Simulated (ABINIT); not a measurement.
# CrB2 (P6/mmm) in ABINIT: reference runs

How does CrB2 come out in PBEsol? The cell is run as given.

Program: ABINIT 10.8.3 (patched build). These are calculated values, not measurements. Logs are shortened: lines on timing, memory, paths and dates and some standing lists are left out, and cuts for length are marked. The log counts tension as positive stress, the text compression.

### Step 1. The structure

The structure is hexagonal, space group P6/mmm (No. 191). Conventional cell: a = 2.970 Å, b = 2.970 Å, c = 3.070 Å, α = 90.00°, β = 90.00°, γ = 120.00°. Around Cr (site symmetry 6/mmm) lie 12 B at 2.30 Å. Around B (site symmetry -6m2) lie 3 B at 1.71 Å.

### Step 2. Single point, PBEsol, collinear spin, ferromagnetic start

Contents of run.abi:

```
# Pseudopotentials
pp_dirpath "./"
pseudos "Cr.GGA_PBE-JTH.xml, B.GGA_PBE-JTH.xml"

# Structure
acell 5.6124865901 5.6124865901 5.8014592026
rprim
     1.0000000000     0.0000000000     0.0000000000
    -0.5000000000     0.8660254038     0.0000000000
     0.0000000000     0.0000000000     1.0000000000
ntypat 2
znucl 24 5
natom 3
typat 1 2 2
xred
     0.0000000000     0.0000000000     0.0000000000
     0.6666666667     0.3333333333     0.5000000000
     0.3333333333     0.6666666667     0.5000000000

# Plane-wave basis
ecut 625.861884 eV
pawecutdg 45.0
pawxcdev 0
pawovlp 30

# k points
kptopt 1
ngkpt 10 10 9
nshiftk 1
shiftk 0.0 0.0 0.0

# Exchange and correlation
ixc -116133

# Bands and occupations
nband 15
occopt 3
tsmear 0.05 eV

# Spin
nsppol 2
spinat
     0.0000000000     0.0000000000     3.0000000000
     0.0000000000     0.0000000000     0.0000000000
     0.0000000000     0.0000000000     0.0000000000

# SCF cycle
nstep 100
tolvrs 1.0e-9

# Output
iomode 3
prtwf 0
prteig 0
prtebands 0
enunit 2
prtden 1
prtvha 1
prtvclmb 1
prtpot 1
```

Potentials or basis: JTH PAW PBE v2.0.

Run with:

```
$ abinit run.abi > log 2>&1
```

run.abo:

```text
.Version 10.8.3 of ABINIT
 Symmetries : space group P6/m m m (#191); Bravais hP (primitive hexag.)
================================================================================
 Values of the parameters that define the memory need of the present run
     intxc =       0    ionmov =       0      iscf =      17    lmnmax =      18
     lnmax =       6     mgfft =      27  mpssoang =       3    mqgrid =    3001
     natom =       3  nloc_mem =       2    nspden =       2   nspinor =       1
    nsppol =       2      nsym =      24    n1xccc =       1    ntypat =       2
    occopt =       3   xclevel =       2
       mpw =         850          nfft =       19683          nkpt =          70
 PAW method is used; the additional fine FFT grid is defined by:
   mgfftf=        36    nfftf =     46656
================================================================================
================================================================================

--------------------------------------------------------------------------------
------------- Echo of variables that govern the present computation ------------
--------------------------------------------------------------------------------
 -outvars: echo values of preprocessed input variables --------
            acell      5.6124865901E+00  5.6124865901E+00  5.8014592026E+00 Bohr
              amu      5.19961000E+01  1.08110000E+01
             ecut      2.30000000E+01 Hartree
           enunit           2
                       outvar_i_n : Printing only first  50 k-points.
              ixc     -116133
                       outvar_i_n : Printing only first  50 k-points.
         kptrlatt       10    0    0      0   10    0      0    0    9
          kptrlen      5.22131328E+01
            natom           3
            nband          15
            ngfft          27      27      27
          ngfftdg          36      36      36
             nkpt          70
           nspden           2
           nsppol           2
            nstep         100
             nsym          24
           ntypat           2
                       prtocc : prtvol=0, do not print more k-points.
                       1.000000  1.000000  1.000000  1.000000  1.000000  1.000000
                       1.000000  1.000000  1.000000  1.000000  0.000000  0.000000
                       0.000000  0.000000  0.000000
                       1.000000  1.000000  1.000000  1.000000  1.000000  1.000000
                       1.000000  1.000000  1.000000  1.000000  0.000000  0.000000
                       0.000000  0.000000  0.000000
                       1.000000  1.000000  1.000000  1.000000  1.000000  1.000000
                       1.000000  1.000000  1.000000  1.000000  0.000000  0.000000
                       0.000000  0.000000  0.000000
                       1.000000  1.000000  1.000000  1.000000  1.000000  1.000000
                       1.000000  1.000000  1.000000  1.000000  0.000000  0.000000
                       0.000000  0.000000  0.000000
                       1.000000  1.000000  1.000000  1.000000  1.000000  1.000000
                       1.000000  1.000000  1.000000  1.000000  0.000000  0.000000
                       0.000000  0.000000  0.000000
                       1.000000  1.000000  1.000000  1.000000  1.000000  1.000000
                       1.000000  1.000000  1.000000  1.000000  0.000000  0.000000
[... 118 lines left out ...]
                       1.000000  1.000000  1.000000  1.000000  1.000000  1.000000
[... 230 lines left out ...]
 prteigrs : prtvol=0 or 1, do not print more k-points.

 Fermi (or HOMO) energy (eV) =  10.67953   Average Vxc (eV)= -13.02139
 Eigenvalues (   eV  ) for nkpt=  70  k points, SPIN UP:
 kpt#   1, nband= 15, wtk=  0.00111, kpt=  0.0000  0.0000  0.0000 (reduced coord)
 -61.71027  -33.19832  -33.06206  -33.06206   -4.13303    6.83832    6.83832    6.98185
   7.91926   10.22369   10.22369   12.78845   12.78845   15.94822   15.94822
 prteigrs : prtvol=0 or 1, do not print more k-points.

 Eigenvalues (   eV  ) for nkpt=  70  k points, SPIN DOWN:
 kpt#   1, nband= 15, wtk=  0.00111, kpt=  0.0000  0.0000  0.0000 (reduced coord)
 -60.49625  -31.93461  -31.93461  -31.87401   -4.06096    7.24522    7.24522    7.95493
   8.08456   11.04115   11.04115   13.39962   13.39962   16.01768   16.01768
 prteigrs : prtvol=0 or 1, do not print more k-points.

--- !EnergyTerms
iteration_state     : {dtset: 1, }
comment             : Components of total free energy in Hartree
kinetic             :  1.83390018164724E+01
hartree             :  2.03806207351827E+01
xc                  : -6.81222895209561E+00
Ewald energy        : -6.81829919913458E+01
psp_core            :  4.47403677910683E+00
local_psp           : -5.65671115061775E+01
PAW spherical_terms : -4.73257685507042E+00
internal            : -9.31012499739273E+01
'-kT*entropy'       : -6.18188341465915E-04
total_energy        : -9.31018681622688E+01
total_energy_eV     : -2.53343089478590E+03
...

--- !EnergyTermsDC
iteration_state     : {dtset: 1, }
comment             : '"Double-counting" decomposition of free energy'
band_energy         : -9.33137439802296E+00
Ewald energy        : -6.81829919913458E+01
psp_core            :  4.47403677910683E+00
xc_dc               : -1.84110213829374E+01
PAW spherical_terms : -1.64989965986870E+00
internal            : -9.31012506530680E+01
'-kT*entropy'       : -6.18188341465915E-04
total_energy_dc     : -9.31018688414095E+01
total_energy_dc_eV  : -2.53343091326626E+03
...

--- !EnergyTermsWithPAWCore
iteration_state     : {dtset: 1, }
comment             : 'Components of total free energy, including PAW core contributions'
Total energy        : -1.09932675409170E+03
Total energy DC     : -1.09932675477084E+03
Total energy (eV)   : -2.99142049161297E+04
Total energy DC (eV): -2.99142049346101E+04
...

 Cartesian components of stress tensor (hartree/bohr^3)
  sigma(1 1)=  3.18980543E-04  sigma(3 2)=  0.00000000E+00
  sigma(2 2)=  3.18980542E-04  sigma(3 1)=  0.00000000E+00
  sigma(3 3)=  4.88894924E-04  sigma(2 1)=  0.00000000E+00

-Cartesian components of stress tensor (GPa)         [Pressure= -1.1051E+01 GPa]
- sigma(1 1)=  9.38473159E+00  sigma(3 2)=  0.00000000E+00
- sigma(2 2)=  9.38473156E+00  sigma(3 1)=  0.00000000E+00
- sigma(3 3)=  1.43837853E+01  sigma(2 1)=  0.00000000E+00

== END DATASET(S) ==============================================================
================================================================================

 -outvars: echo values of variables after computation  --------
            acell      5.6124865901E+00  5.6124865901E+00  5.8014592026E+00 Bohr
           etotal     -9.3101868841E+01
            fcart     -0.0000000000E+00 -0.0000000000E+00 -0.0000000000E+00
                      -4.7975976066E-29  2.7698942696E-29 -0.0000000000E+00
                       4.7975976066E-29 -2.7698942696E-29 -0.0000000000E+00
            rprim      1.0000000000E+00  0.0000000000E+00  0.0000000000E+00
                      -5.0000000000E-01  8.6602540380E-01  0.0000000000E+00
                       0.0000000000E+00  0.0000000000E+00  1.0000000000E+00
           strten      3.1898054340E-04  3.1898054238E-04  4.8889492360E-04
                       0.0000000000E+00  0.0000000000E+00  0.0000000000E+00
           xangst      0.0000000000E+00  0.0000000000E+00  0.0000000000E+00
                       1.4849999990E+00  8.5736514917E-01  1.5349999990E+00
                      -3.2189443817E-17  1.7147302983E+00  1.5349999990E+00
             xred      0.0000000000E+00  0.0000000000E+00  0.0000000000E+00
                       6.6666666667E-01  3.3333333333E-01  5.0000000000E-01
                       3.3333333333E-01  6.6666666667E-01  5.0000000000E-01
 Calculation completed.
```

It took 80 s on 1 thread of Intel Xeon 6975P-C (Granite Rapids), shared host; peak memory 0.19 GiB.

What came out:

```yaml
Free_energy: -2533.4309 eV
Pressure: -11.1 GPa
Band_gap_on_the_k_mesh: none (metal or under the smearing width)
Net_moment: 1.15 μB per cell
Site_moments: Cr +1.12; B -0.01 μB
```

Levels at points of the mesh, in eV from the Fermi level:
Spin up:
| k point | band 9 | band 10 | band 11 | band 12 | band 13 | band 14 |
| --- | --- | --- | --- | --- | --- | --- |
| (0.00, 0.00, 0.00) | -2.76 | -0.46 | -0.46 | 2.11 | 2.11 | 5.27 |
| (0.50, 0.00, 0.00) | -3.78 | -0.83 | -0.02 | 0.48 | 3.41 | 5.71 |
Spin down:
```csv
k point,band 7,band 8,band 9,band 10,band 11,band 12
"(0.00, 0.00, 0.00)",-3.43,-2.72,-2.59,0.36,0.36,2.72
"(0.50, 0.00, 0.00)",-4.02,-3.71,-2.91,-0.05,1.07,1.82
```

Caveat: the PAW data sets were made with another functional, which shifts forces and pressure a little; a cell with one magnetic atom can't hold antiferromagnetic order, which such compounds often take; the atomic spheres overlap.
